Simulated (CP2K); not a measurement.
A run of CP2K 2026.2 is set up as follows.

The input nbte2_scf.inp:

```
&GLOBAL
  PROJECT nbte2_scf
  RUN_TYPE ENERGY_FORCE
  PRINT_LEVEL LOW
&END GLOBAL
&FORCE_EVAL
  METHOD QS
  STRESS_TENSOR ANALYTICAL
  &DFT
    BASIS_SET_FILE_NAME BASIS_MOLOPT_UZH
    POTENTIAL_FILE_NAME POTENTIAL_UZH
    &MGRID
      CUTOFF 450
      REL_CUTOFF 60
      NGRIDS 4
    &END MGRID
    &QS
      METHOD GPW
      EPS_DEFAULT 1.0E-10
    &END QS
    &KPOINTS
      SCHEME MONKHORST-PACK 8 8 4
      GAMMA_CENTERED T
      SYMMETRY T
      SYMMETRY_BACKEND SPGLIB
    &END KPOINTS
    &SCF
      SCF_GUESS ATOMIC
      EPS_SCF 1.0E-6
      MAX_SCF 100
      ADDED_MOS 15
      CHOLESKY OFF
      EPS_EIGVAL 1.0E-7
      &DIAGONALIZATION ON
        ALGORITHM STANDARD
      &END DIAGONALIZATION
      &MIXING ON
        METHOD BROYDEN_MIXING
        ALPHA 0.4
        BETA 1.5
        NBUFFER 8
      &END MIXING
      &SMEAR ON
        METHOD FERMI_DIRAC
        ELECTRONIC_TEMPERATURE 580.23
      &END SMEAR
    &END SCF
    &XC
      &XC_FUNCTIONAL
        &GGA_X_PBE
        &END GGA_X_PBE
        &GGA_C_PBE
        &END GGA_C_PBE
      &END XC_FUNCTIONAL
    &END XC
    &PRINT
      &KPOINTS ON
      &END KPOINTS
      &MULLIKEN ON
      &END MULLIKEN
      &MO ON
        ENERGIES T
        OCCUPATION_NUMBERS T
        &EACH
          QS_SCF 0
        &END EACH
        ADD_LAST NUMERIC
      &END MO
      &LOWDIN ON
      &END LOWDIN
      &HIRSHFELD ON
        SHAPE_FUNCTION DENSITY
      &END HIRSHFELD
      &E_DENSITY_CUBE ON
        STRIDE 1
      &END E_DENSITY_CUBE
      &V_HARTREE_CUBE ON
        STRIDE 1
      &END V_HARTREE_CUBE
      &ELF_CUBE ON
        STRIDE 1
      &END ELF_CUBE
    &END PRINT
  &END DFT
  &SUBSYS
    &CELL
      A 3.7204640793 0.0000000000 0.0000000000
      B -1.8602320396 3.2220164065 0.0000000000
      C 0.0000000000 0.0000000000 7.1482664684
      PERIODIC XYZ
    &END CELL
    &COORD
      Te  -0.0150455567 2.1802160657 1.7953371614
      Te  1.8760179688 1.1064275459 5.2982951064
      Nb  0.0184535018 0.0105488817 -0.0004003029
    &END COORD
    &KIND Te
      BASIS_SET TZVP-MOLOPT-PBE-GTH-q6
      POTENTIAL GTH-PBE-q6
    &END KIND
    &KIND Nb
      BASIS_SET TZVP-MOLOPT-PBE-GTH-q13
      POTENTIAL GTH-PBE-q13
    &END KIND
    &PRINT
      &ATOMIC_COORDINATES ON
      &END ATOMIC_COORDINATES
      &CELL ON
      &END CELL
      &SYMMETRY ON
      &END SYMMETRY
    &END PRINT
  &END SUBSYS
  &PRINT
    &FORCES ON
    &END FORCES
    &STRESS_TENSOR ON
    &END STRESS_TENSOR
  &END PRINT
&END FORCE_EVAL
```

Potentials or basis: POTENTIAL_UZH Te GTH-PBE-q6, Nb GTH-PBE-q13; TZVP-MOLOPT-PBE-GTH basis.

The run is started by

```sh
$ OMP_NUM_THREADS=1 cp2k.psmp -i nbte2_scf.inp -o nbte2_scf.out
```

(1) Estimate the pressure.

(2) Predict the Hirshfeld charges.

## Answers

(1) 0.8 GPa.

(2) Te -0.09; Nb +0.18 e.

Caveat: the basis of atomic orbitals isn't converged, which shifts pressures, moduli and gaps.

Cost: the PBE single point behind this (3 atoms in its input) took 44 s of wall time on one thread of Arm Neoverse V1. The host was shared with other jobs.
